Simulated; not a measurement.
# Ge (Fmmm): a series of runs, part 3 of 3

## 5. Relaxation of cell and atoms, PBEsol, target pressure 10 GPa, at which the enthalpy is minimised

input.yaml

```yaml
crystal:
  lattice:
    - [0.0, 2.88574, 5.115665]
    - [2.630497, 0.0, 5.115665]
    - [2.630497, 2.88574, 0.0]
  atoms:
    - { symbol: Ge, position: [0.72649, 0.27351, 0.72649] }
    - { symbol: Ge, position: [0.27351, 0.72649, 0.27351] }
    - { symbol: Ge, position: [0.218133, 0.218133, 0.781867] }
    - { symbol: Ge, position: [0.781867, 0.781867, 0.218133] }
hamiltonian:
  xc: pbesol
  pseudopotentials: { kind: paw }
kpoints:
  mp_grid: { grid: [7, 7, 7] }
scf:
  occupations: { method: fermi_dirac, width: 0.05 }
output:
  forces: true
  stress: true
  eigenvalues: true
relax:
  f_tol: 0.01
  max_steps: 40
  cell: { stress_tol: 0.05, p_target: 10.0 }
```

Potentials or basis: built-in PAW.

On the command line:

```
dft run input.yaml --threads 2 --pin off --max-ram 5632MiB --backend cpu --events-out ev --progress --plain --runs-dir out
```

Standard output:

```text
Warning: RAYON_NUM_THREADS=2 ignored (pool sized by the plan → 2); use --threads N
Engine: dft, aarch64-unknown-linux-gnu
Pseudopotentials: kind: paw
Pseudopotential: Ge, paw, valence charge 14, recommended cutoff 420 eV (normal), Ge.paw
Functional definition: PBEsol
  exchange = pbesol_x
  correlation = pbesol_c
Crystal: 4 atoms, lattice volume = 77.665 Å³
Basis set: ecut = 420 eV, 1525 PW (Γ), exchange–correlation on 80×80×54 points (8 copies of the dense FFT grid, shifted against one another)
Bands: 34, of which v1, the nominal top of the filled ones, is band 28 counted from 1 (27 counted from 0)
Symmetry: 8 space group operations
Space group: Fmmm (ITA 69), of the structure as read, at distance tolerance 4.3e-5 Å
k-points: 64 of 343
[... 128 lines left out ...]
  atom   2  Ge     0.00000000     0.00012572     0.00000000
  atom   3  Ge     0.00000000     0.00000000    -0.00080276
  atom   4  Ge     0.00000000     0.00000000     0.00080276
  max |Σ_I F_I| component: 0.00e0 eV/Å
--- Stress (GPa, compression-positive) ---
       10.031892       0.000000       0.000000
        0.000000      10.025979       0.000000
        0.000000       0.000000       9.991248
  P = ⅓ Tr σ = 10.0164 GPa (100.164 kbar)
--- Band table (eV; the first three rows and the last of 64) ---
  k-point 0: bands = ["-12.0438", "-11.9936", "-11.9321", "-11.9208", "-11.9148", "-11.9120", "-11.8927", "-11.8852", "-11.8529", "-11.8189", "-11.7985", "-11.7672", "-11.7058", "-11.7017", "-11.6949", "-11.6862", "-11.6837", "-11.6767", "-11.5908", "-11.5702", "-1.4778", "4.3120", "6.2044", "9.5296", "9.8303", "10.0568", "10.3257", "10.5490", "10.7001", "15.6776", "16.0671", "17.2174", "20.3089", "20.7741"]
  k-point 1: bands = ["-12.0257", "-11.9813", "-11.9300", "-11.9131", "-11.9093", "-11.9028", "-11.8916", "-11.8707", "-11.8459", "-11.8147", "-11.7912", "-11.7741", "-11.7127", "-11.7096", "-11.7033", "-11.6951", "-11.6906", "-11.6852", "-11.6052", "-11.5893", "-1.2253", "4.1559", "6.6815", "7.4932", "8.2484", "10.3035", "10.7199", "11.9127", "12.1281", "15.9688", "16.7026", "17.3097", "18.9338", "19.6586"]
  k-point 2: bands = ["-11.9759", "-11.9467", "-11.9305", "-11.9061", "-11.8852", "-11.8837", "-11.8699", "-11.8373", "-11.8289", "-11.8039", "-11.7918", "-11.7711", "-11.7379", "-11.7330", "-11.7248", "-11.7144", "-11.7132", "-11.7045", "-11.6481", "-11.6324", "-0.4676", "4.0932", "4.7325", "6.5670", "8.4619", "10.5809", "11.4838", "13.2093", "13.7793", "14.2958", "16.4197", "16.9471", "18.5703", "19.0616"]
  k-point 63: bands = ["-12.0066", "-11.9670", "-11.9140", "-11.8931", "-11.8888", "-11.8731", "-11.8680", "-11.8573", "-11.8269", "-11.8071", "-11.8021", "-11.7708", "-11.7496", "-11.7438", "-11.7375", "-11.7340", "-11.6969", "-11.6943", "-11.6184", "-11.5935", "0.2807", "0.5103", "6.1402", "8.7408", "10.2911", "11.6812", "13.3196", "13.3332", "13.8191", "14.1408", "15.3570", "16.4913", "17.7082", "17.8708"]
--- Relaxed structure (7 steps of the walk, 6 accepted, 1 SCFs on fresh bases) ---
  F+E_penalty+E_count = -17013.12429019 eV   max|allowed force component| = 8.028e-4 eV/Å   (the final SCF, on the basis selected at the relaxed cell)
  cell:  # Å, volume = 66.3305 Å³
    - [0.0, 2.7580157988003275, 4.763082329259525]
    - [2.524633847358548, 0.0, 4.763082329259525]
    - [2.524633847358548, 2.7580157988003275, 0.0]
  atoms:
    - { symbol: Ge, position: [0.7300864511688385, 0.2699135488311615, 0.7300864511688387] }
    - { symbol: Ge, position: [0.26991354883116164, 0.7300864511688383, 0.2699135488311619] }
    - { symbol: Ge, position: [0.22864612645130208, 0.2286461264513023, 0.7713538735486978] }
    - { symbol: Ge, position: [0.7713538735486978, 0.771353873548698, 0.2286461264513021] }
```

Wall time 46 s (2 threads of Arm Neoverse V1, shared host); peak memory 0.44 GiB.

Results:

* Free energy: -17013.1243 eV
* Relaxed volume: 16.58 Å³/atom
* Relaxed cell: a = 5.504 Å, b = 5.391 Å, c = 3.739 Å, α = 71.57°, β = 68.31°, γ = 40.13°
* Space group after relaxing (to 0.05 Å): Fmmm (No. 69)
* Energy change on relaxing (the enthalpy is what falls): +38.2 meV/atom
* Ionic steps: 7
* Pressure after relaxing: 10.0 GPa
* Band gap on the k mesh: none (metal or under the smearing width)

Step by step:
| step | energy change (eV) | largest force (eV/Å) | volume (Å³) |
| --- | --- | --- | --- |
| 1 | 0.0000 | 0.0429 | 77.67 |
| 2 | 0.0775 | 0.1348 | 67.94 |
| 3 | 0.1825 | 0.0954 | 65.91 |
| 4 | 0.1549 | 0.0585 | 66.30 |
| 5 | 0.1508 | 0.0050 | 66.32 |
| 6 | 0.1500 | 0.0008 | 66.33 |
| 7 | 0.1526 | 0.0008 | 66.33 |

Final structure:
```
Ge
1.0
     0.00000    2.75802    4.76308
     2.52463    0.00000    4.76308
     2.52463    2.75802    0.00000
Ge
4
Direct
  0.73009 0.26991 0.73009
  0.26991 0.73009 0.26991
  0.22865 0.22865 0.77135
  0.77135 0.77135 0.22865
```

Caveat: the plane-wave basis is chosen anew once the cell has moved, so the energies of steps on either side of that aren't comparable; the PAW data sets come from PBE, with cores solved anew for the run's functional, which leaves a small shift of forces and pressure.

## 6. Relaxation of cell and atoms, PBEsol, target pressure 20 GPa, at which the enthalpy is minimised

Changes to input.yaml since step 5:

```diff
@@ -24,2 +24,2 @@
   max_steps: 40
-  cell: { stress_tol: 0.05, p_target: 10.0 }
+  cell: { stress_tol: 0.05, p_target: 20.0 }
```

Potentials or basis: built-in PAW.

On the command line:

```
dft run input.yaml --threads 2 --pin off --max-ram 5632MiB --backend cpu --events-out ev --progress --plain --runs-dir out
```

Run time: 64 s. Hardware: 2 threads of Arm Neoverse V1, shared host; peak memory 0.44 GiB.

Results (log left out):

- Free energy: -17012.7097 eV
- Relaxed volume: 15.45 Å³/atom
- Relaxed cell: a = 5.369 Å, b = 5.265 Å, c = 3.653 Å, α = 71.45°, β = 68.38°, γ = 40.17°
- Space group after relaxing (to 0.05 Å): Fmmm (No. 69)
- Energy change on relaxing (the enthalpy is what falls): +141.8 meV/atom
- Ionic steps: 9
- Pressure after relaxing: 20.0 GPa
- Largest force after relaxing: 0.009 eV/Å
- Band gap on the k mesh: none (metal or under the smearing width)

Forces in eV/Å, atoms in the order of the input:
```
Ge   0.000 -0.009  0.000
Ge   0.000  0.009  0.000
Ge   0.000  0.000 -0.001
Ge   0.000  0.000  0.001
```

Step by step:
| step | energy change (eV) | largest force (eV/Å) | volume (Å³) |
| --- | --- | --- | --- |
| 1 | 0.0000 | 0.0429 | 77.67 |
| 2 | 0.1071 | 0.1537 | 67.44 |
| 3 | 0.7645 | 0.1812 | 60.46 |
| 4 | 0.5535 | 0.0216 | 61.98 |
| 5 | 0.5727 | 0.0196 | 61.79 |
| 6 | 0.5727 | 0.0305 | 61.75 |
| 7 | 0.5668 | 0.0223 | 61.79 |
| 8 | 0.5635 | 0.0094 | 61.81 |
| 9 | 0.5673 | 0.0094 | 61.81 |

Final structure:
```xyz
4
Lattice="0.0000 2.6884 4.6473 2.4737 0.0000 4.6473 2.4737 2.6884 0.0000" Properties=species:S:1:pos:R:3 pbc="T T T"
Ge    2.4737    3.9432    4.6473
Ge    2.4737    1.4336    4.6473
Ge    2.4737    2.6884    2.1569
Ge    2.4737    2.6884    7.1376
```

Levels at points of the mesh, in eV from the Fermi level:
```csv
k point,band 25,band 26,band 27,band 28,band 29,band 30,band 31,band 32
"(0.00, 0.00, 0.00)",-2.98,-2.80,-2.78,-2.43,-2.31,2.80,3.08,4.70
```

Caveat: the volume moved by over 15 %; the plane-wave basis is chosen anew once the cell has moved, so the energies of steps on either side of that aren't comparable; the PAW data sets come from PBE, with cores solved anew for the run's functional, which leaves a small shift of forces and pressure.

## 7. Relaxation of cell and atoms, PBEsol, target pressure 30 GPa, at which the enthalpy is minimised

Changes to input.yaml since step 6:

```diff
@@ -24,2 +24,2 @@
   max_steps: 40
-  cell: { stress_tol: 0.05, p_target: 20.0 }
+  cell: { stress_tol: 0.05, p_target: 30.0 }
```

On the command line:

```
dft run input.yaml --threads 2 --pin off --max-ram 5632MiB --backend cpu --events-out ev --progress --plain --runs-dir out
```

It took 54 s on 2 threads of Arm Neoverse V1, shared host; peak memory 0.44 GiB.

The run converged. Its results:

* Free energy: -17012.1996 eV
* Relaxed volume: 14.63 Å³/atom
* Relaxed cell: a = 5.267 Å, b = 5.167 Å, c = 3.589 Å, α = 71.38°, β = 68.39°, γ = 40.22°
* Space group after relaxing (to 0.05 Å): Fmmm (No. 69)
* Energy change on relaxing (the enthalpy is what falls): +269.3 meV/atom
* Ionic steps: 10
* Pressure after relaxing: 30.0 GPa
* Largest force after relaxing: 0.005 eV/Å
* Band gap on the k mesh: none (metal or under the smearing width)

Forces on the atoms (eV/Å):
```
Ge   0.000 -0.001  0.000
Ge   0.000  0.001  0.000
Ge   0.000  0.000  0.005
Ge   0.000  0.000 -0.005
```

Step by step:
```tsv
step	energy change (eV)	largest force (eV/Å)	volume (Å³)
1	0.0000	0.0429	77.67
2	0.1194	0.1648	67.25
3	1.0401	0.2939	58.90
4	1.0864	0.0642	58.54
5	1.0824	0.0151	58.49
6	1.0798	0.0277	58.49
7	1.0820	0.0269	58.47
8	1.0736	0.0110	58.51
9	1.0728	0.0053	58.51
10	1.0773	0.0053	58.51
```

Final structure:
```
Ge
1.0
     0.00000    2.63806    4.55826
     2.43302    0.00000    4.55826
     2.43302    2.63806    0.00000
Ge
4
Cartesian
  2.4330 3.8762 4.5583
  2.4330 1.4000 4.5583
  2.4330 2.6381 2.1288
  2.4330 2.6381 6.9877
```

Levels at points of the mesh, in eV from the Fermi level:
```
           k point  band 24  band 25  band 26  band 27  band 28  band 29  band 30  band 31  band 32  band 33
(0.00, 0.00, 0.00)    -3.19    -3.01    -2.78    -2.62    -2.58    -2.48     2.70     2.93     4.90     8.50
```

Caveat: the volume moved by over 15 %; the plane-wave basis is chosen anew once the cell has moved, so the energies of steps on either side of that aren't comparable; the PAW data sets come from PBE, with cores solved anew for the run's functional, which leaves a small shift of forces and pressure.

## 8. Overview

```csv
cell,target pressure (GPa),gap on the mesh (eV),pressure (GPa),largest force (eV/Å)
relaxed,0,none,0.0,0.01
relaxed to 2 GPa,2,none,2.0,-
relaxed to 5 GPa,5,none,5.0,-
relaxed to 10 GPa,10,none,10.0,-
relaxed to 20 GPa,20,none,20.0,0.01
relaxed to 30 GPa,30,none,30.0,0.01
```

Alike in all rows: task relaxation of cell and atoms; level PBEsol; potentials or basis built-in PAW; no spin polarisation; k mesh 7 × 7 × 7; cutoff (eV) 420; smearing fermi-dirac 0.05 eV.

Caveats: the plane-wave basis is chosen anew once the cell has moved, so the energies of steps on either side of that aren't comparable; the PAW data sets come from PBE, with cores solved anew for the run's functional, which leaves a small shift of forces and pressure; the volume moved by over 15 % (some runs).

Total energies depend on the potentials used, so only differences within one code and one set of settings carry meaning.
